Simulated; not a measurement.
## GaN (P6_3mc), ideal shear of a crystal plane

Computed with DFT PBE, scalar-relativistic, plane waves, PAW. The runs took a 420 eV cutoff, a Γ-centred 8×5×3 mesh and Gaussian smearing (0.05 eV). No spin polarisation. Energies are free energies at this smearing, counted from the undisturbed cell; pressure is positive in compression.

Zero of the scan (relaxed at this level):

```xyz
16
Lattice="1.6092 -2.7872 0.0000 0.0000 0.0000 -5.2430 9.6553 5.5745 0.0000" Properties=species:S:1:pos:R:3 pbc="T T T"
Ga    8.8507    3.2518   -0.0046
Ga    0.8046    0.4645   -0.0046
Ga    4.0230    0.4645   -0.0046
Ga    5.6323    3.2518   -0.0046
Ga    8.8507    5.1099   -2.6261
Ga    2.4138   -0.4645   -2.6261
Ga    4.0230    2.3227   -2.6261
Ga    7.2415    2.3227   -2.6261
N     8.8507    3.2518   -3.2723
N     0.8046    0.4645   -3.2723
N     4.0230    0.4645   -3.2723
N     5.6323    3.2518   -3.2723
N     8.8507    5.1099   -0.6508
N     2.4138   -0.4645   -0.6508
N     4.0230    2.3227   -0.6508
N     7.2415    2.3227   -0.6508
```

The cut lies on the cell's a–b face, a (1 0 0) plane (indices in the standard cell, whose axes needn't be the Cartesian ones shown) of area 16.87 Å², between layers 1.86 Å apart. Vector c is tilted by f times 1·a + 0·b (length 3.218 Å) with the atoms' Cartesian places fixed: one unrelaxed fault a cell. The traction is dγ/du, the slope of γ against the slip u in Å. Some rows repeat others by symmetry and weren't run.

| f | γ (mJ/m²) | traction (GPa) |
| --- | --- | --- |
| 0.0000 | 0 | 0.0 |
| 0.1000 | 175 | 10.9 |
| 0.2000 | 690 | 20.6 |
| 0.3000 | 1440 | 24.5 |
| 0.4000 | 2145 | 17.3 |
| 0.5000 | 2440 | 0.0 |
| 0.6000 | 2145 | -17.3 |
| 0.7000 | 1440 | -24.5 |
| 0.8000 | 690 | -20.6 |
| 0.9000 | 175 | -10.9 |

Task: Read off the first barrier and the stress needed to climb it, and compare with Frenkel's sinusoid.

Result: The first sampled maximum lies at f = 0.500, a slip of 1.61 Å, with γ ≈ 2440 mJ/m², which stands in for the unstable fault energy γ_us, and the steepest sampled slope before it is 24.5 GPa. A sinusoid γ = γ_us sin²(πu/λ) with its maximum there has λ = 3.22 Å and a largest slope πγ_us/λ = 23.8 GPa (1 mJ/m² per Å = 0.01 GPa).

Task: Is there a metastable fault on this line?

Result: Apart from points where γ returns to about zero, no local minimum shows among the samples, so at this sampling the line offers no fault for a dislocation to split on; a fault can still lie off the line.

The cut is rigid; relaxing the faces lowers these energies and usually the stresses.

Cost: 6 runs of about 7 core-minutes in all, on Arm Neoverse V1 (shared hosts).